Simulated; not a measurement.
**H9RhN3Cl3: field gradients at two levels of theory**

Cell: a Materials Project structure (computed, not necessarily an observed phase).

Space group P2_1/m (No. 11); a = 5.5888, b = 9.8704, c = 7.0463 Å, β = 93.29°.

| site | Wyckoff | site symmetry | x | y | z |
| --- | --- | --- | --- | --- | --- |
| H1 | 4f | 1 | 0.0869 | 0.6115 | 0.1554 |
| H5 | 4f | 1 | 0.3218 | 0.5085 | 0.1614 |
| H9 | 4f | 1 | 0.2592 | 0.6005 | 0.9689 |
| H13 | 4f | 1 | 0.3856 | 0.6654 | 0.5548 |
| H17 | 2e | m | 0.1478 | 0.7500 | 0.4654 |
| Rh | 2e | m | 0.4940 | 0.7500 | 0.2200 |
| N21 | 4f | 1 | 0.2603 | 0.6018 | 0.1149 |
| N25 | 2e | m | 0.3325 | 0.7500 | 0.4788 |
| Cl27 | 2e | m | 0.6650 | 0.7500 | 0.9150 |
| Cl29 | 4f | 1 | 0.7562 | 0.5747 | 0.3432 |

One atom of each set is listed.

First run. The numbers come from a DFT calculation (PBE, plane waves and PAW, scalar-relativistic, 420 eV cutoff, Γ-centred 5×3×4 k-points, Fermi–Dirac smearing 0.02 eV).

| site | V_zz (10²¹ V/m²) | η |
| --- | --- | --- |
| H1 | 3.08 | 0.03 |
| H5 | 3.18 | 0.06 |
| H9 | 3.26 | 0.06 |
| H13 | 3.26 | 0.04 |
| H17 | 3.17 | 0.03 |
| Rh | 0.67 | 0.45 |
| N21 | -2.44 | 0.19 |
| N25 | -2.43 | 0.17 |
| Cl27 | 16.32 | 0.08 |
| Cl29 | 15.97 | 0.09 |

Second run. The same atoms and settings, except that the functional is r2SCAN and the cutoff is 500 eV.

Task: Given the first result, estimate the second.

Result: 

```json
{"site": "H1", "V_zz": "3.02", "η": "0.03", "change of V_zz": "-0.06"}
{"site": "H5", "V_zz": "3.12", "η": "0.07", "change of V_zz": "-0.06"}
{"site": "H9", "V_zz": "3.19", "η": "0.06", "change of V_zz": "-0.07"}
{"site": "H13", "V_zz": "3.20", "η": "0.05", "change of V_zz": "-0.06"}
{"site": "H17", "V_zz": "3.11", "η": "0.03", "change of V_zz": "-0.06"}
{"site": "Rh", "V_zz": "0.68", "η": "0.45", "change of V_zz": "+0.01"}
{"site": "N21", "V_zz": "-2.68", "η": "0.18", "change of V_zz": "-0.24"}
{"site": "N25", "V_zz": "-2.65", "η": "0.16", "change of V_zz": "-0.22"}
{"site": "Cl27", "V_zz": "15.30", "η": "0.06", "change of V_zz": "-1.02"}
{"site": "Cl29", "V_zz": "15.00", "η": "0.08", "change of V_zz": "-0.97"}
```

The largest change of V_zz is on Cl27, from 16.32 to 15.30. In per cent, |V_zz| changes by -2 on H, +1 on Rh, +9 to +10 on N, -6 on Cl (all sites that start above 0.5).

Without spin–orbit coupling (the program notes it for Rh) the gradients can shift by some per cent, and by up to a factor of two, as the program warns. With these PAW files V_zz is typically within 2 to 3 % of all-electron values, but misses above 10 % occur on Rh. The lattice is static: at room temperature NH₃ may turn and average the couplings of its hydrogen.
For the first run: The largest force is 0.3 eV/Å, so the atoms aren't at the calculated equilibrium and relaxing them would move these values.
For the second run: The largest force is 0.4 eV/Å, so the atoms aren't at the calculated equilibrium and relaxing them would move these values.

Of two timed runs behind this (inputs of 32 atoms), the shorter needed 42 s of wall time and the longer 82 s, on one thread of Intel Xeon 6975P-C (Granite Rapids). Launch command: `dft run input.yaml --threads 1 --pin off --max-ram 2560MiB --backend cpu --events-out ev --progress --plain --runs-dir out`. The hosts were shared, so the times are rough. The program was a development build.
